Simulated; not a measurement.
**Telling polymorphs of NaCaAlSi2O7 apart by 23Na**

The numbers come from a DFT calculation (PBE, plane waves and PAW, scalar-relativistic, 420 eV cutoff). Q(23Na) = 104.0 mb, I = 3/2. The cells come from the Materials Project (computed, not necessarily observed phases), with the atoms as given. Forces reach 0.3 eV/Å in them. Spin–orbit coupling is left out.

Q: Rank the structures by their largest 23Na |C_Q|, smallest first.
A. P2_1, 24 atoms in the cell run; Na site: 8 O at 2.44–2.93 Å
B. Cmm2, 24 atoms in the cell run; Na site: 8 O at 2.52–2.85 Å

A: B (1.22 MHz), A (1.46 MHz).

Time and hardware: of two timed runs behind this, the shorter took 60 s of wall time and the longer 97 s, on one thread of Arm Neoverse V1 or Arm Neoverse V2. Shared hosts; development build.
